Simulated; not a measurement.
**SiC: from supercell energies to defect levels (N on the C site)**

Level of theory: DFT PBE, scalar-relativistic, plane waves, PAW. Run with 420 eV cutoff, 3×3×3 k-mesh, Gaussian smearing of 0.01 eV, collinear spin in charge 0 alone.

Host crystal, relaxed:

```yaml
crystal:
  lattice:
    - [0.00000, 2.18986, 2.18986]
    - [2.18986, 0.00000, 2.18986]
    - [2.18986, 2.18986, 0.00000]
  atoms:
    - { symbol: Si, position: [0.75000, 0.75000, 0.75000] }
    - { symbol: C, position: [0.00000, 0.00000, 0.00000] }
```

The N on the C site was set at (0.000, 0.000, 0.000) of the host cell, in a supercell of 16 sites (168 Å³), relaxed at fixed cell in each charge q, from a start with the atoms near it displaced at random. The host's Kohn–Sham gap is 1.37 eV and its static dielectric constant 10.4 (mean). For each charge: the supercell's free energy over the neutral one with q electrons exchanged at the valence band top, F(q) − F(0) + qE_v; the image-charge term; and the term that aligns the potential far from the defect with the host's.

```json
{"q": "+1", "F(q) − F(0) + qE_v (eV)": "-1.962", "image charge (eV)": "0.363", "alignment (eV)": "0.012"}
{"q": "0", "F(q) − F(0) + qE_v (eV)": "0.000", "image charge (eV)": "0.000", "alignment (eV)": "0.000"}
```

Add the terms and find the levels between neighbouring charges, ε(q/q′) = [A(q′) − A(q)]/(q − q′), with and without the two corrections.

A(q): -1.586 eV for +1, 0.000 eV for 0.
```json
{"level": "(+1/0)", "corrected (eV over E_v)": "1.59", "uncorrected (eV)": "1.96"}
```

As a check, a point charge in a simple cubic cell of this volume has q²αe²/(2εL) = 0.356 q² eV (e² = 14.40 eV Å, α = 2.837, L = 5.52 Å); the shape of the real cell can change it somewhat. The term grows as q², so it pushes donor levels down and acceptor levels up. The program doubts the alignment for q = +1, so levels beside it are uncertain by about that term.

Which of these charges is lowest with the Fermi level at the valence band top, at mid-gap and at the conduction band bottom?

The line A(q) + qE_F that lies lowest gives the charge: +1 at E_F = 0.00 eV, +1 at E_F = 0.69 eV, +1 at E_F = 1.37 eV. (+1/0) falls outside this Kohn–Sham gap, so the change of charge isn't reached within it; the real gap is usually wider and may hold a localised level, while a level that comes from a carrier in the host's bands only marks the band edge and moves with it. In charge 0 the cell has partly filled levels, from a carrier spread over the host's bands, a defect level that the small cell broadens into a band, or a degenerate defect level, so the levels beside it are doubtful. In charge 0 the extra carrier may sit in the host's bands, sampled away from their edge; a term of -0.21 eV would put the level beside it at that edge (it also undoes corrections that don't apply to a spread carrier) and isn't included above. Charges beyond those computed could lie lower near the band edges.

The neutral defect forms at -0.34 eV with atoms taken from and returned to the elements. What are the formation energies at those three Fermi levels, and what share of sites would hold the defect at 1200 K with E_F at mid-gap, if the host still stood at that temperature?

E_f = E_f(0) + A(q) + qE_F = -1.93, -1.24, -0.55 eV. With E_f this low the dilute formula fails: the defect would form in large numbers and pin the Fermi level, or these chemical potentials lie outside the host's range of stability. Both elements stand at their elemental potentials, a limit that the host or competing compounds often put out of reach. The small cell and the narrow Kohn–Sham gap leave errors of tenths of an eV or more.

Cost: 3 runs of about 7.1 core-minutes in all, on AMD EPYC (Zen 3) (shared hosts).